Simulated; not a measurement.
Wanted: the native input for a run.

| Property | Result |
| --- | --- |
| Task | band structure |
| Functional | PBEsol |
| Potentials or basis | built-in PAW |
| Cutoff | 420 eV (not typed: the program's choice for these potentials) |
| k mesh | 9 × 9 × 4 |
| Occupations | fermi-dirac, width 0.05 eV |
| Spin | no spin polarisation |
| Hubbard terms | Ta d U = 8 eV |
| Path | [["G", "M", "K", "G", "A", "L", "H", "A"], ["L", "M"], ["K", "H"]] |
| Points for each segment of the path | 14 |
| Hubbard projectors | ortho-atomic (the default) |
| Double counting | fll (the default) |

Crystal: TaSeS.

```
Ta Se S
1.0
     3.43333    0.00000    0.00000
    -1.71666    2.97335    0.00000
     0.00000    0.00000    6.39995
Ta Se S
1 1 1
Direct
  0.00000 0.00000 0.01060
  0.66667 0.33333 0.74391
  0.33333 0.66667 0.24549
```

The cell comes from a database or a generator and needn't be the stable form of this composition.

The input as run:

input.yaml

```yaml
crystal:
  lattice:
    - [3.4333277683, 0.0, 0.0]
    - [-1.7166638842, 2.9733490669, 0.0]
    - [0.0, 0.0, 6.39995]
  atoms:
    - { symbol: Ta, position: [0.0, 0.0, 0.010597] }
    - { symbol: Se, position: [0.6666666667, 0.3333333333, 0.743908] }
    - { symbol: S, position: [0.3333333333, 0.6666666667, 0.245495] }
hamiltonian:
  xc: pbesol
  pseudopotentials: { kind: paw }
  hubbard: { sites: [{ species: Ta, l: d, u_eff: 8.0 }] }
kpoints:
  mp_grid: { grid: [9, 9, 4] }
  band_path:
    path:
      - [[0.0, 0.0, 0.0], [0.5, 0.0, 0.0], [0.3333333333, 0.3333333333, 0.0], [0.0, 0.0, 0.0], [0.0, 0.0, 0.5], [0.5, 0.0, 0.5], [0.3333333333, 0.3333333333, 0.5], [0.0, 0.0, 0.5]]
      - [[0.5, 0.0, 0.5], [0.5, 0.0, 0.0]]
      - [[0.3333333333, 0.3333333333, 0.0], [0.3333333333, 0.3333333333, 0.5]]
    npoints: 14
scf:
  occupations: { method: fermi_dirac, width: 0.05 }
  n_extra_bands: 7
output:
  forces: true
  stress: true
  eigenvalues: true
  fatbands: false
```

Potentials or basis: built-in PAW.

Run with:

```bash
$ dft run input.yaml --threads 2 --pin off --max-ram 5632MiB --backend cpu --events-out ev --progress --plain --runs-dir out
```

Results of the run:

| Quantity | Value |
| --- | --- |
| Pressure | 0.2 GPa |
| Largest force | 0.327 eV/Å |
| Band gap on the k mesh | none (metal or under the smearing width) |

Caveat: spin-orbit coupling is left out, which moves the levels of the heavy elements; this functional lacks dispersion, which binds the layers, so the pressure and a relaxed spacing across them are unreliable; U without spin polarisation on a metal has little footing; the PAW data sets come from PBE, with cores solved anew for the run's functional, which leaves a small shift of forces and pressure.

It took 24 s on 2 threads of Intel(R) Xeon(R) Processor @ 2.50GHz (Skylake/Cascade Lake) (shared host), peak memory 0.5 GiB.
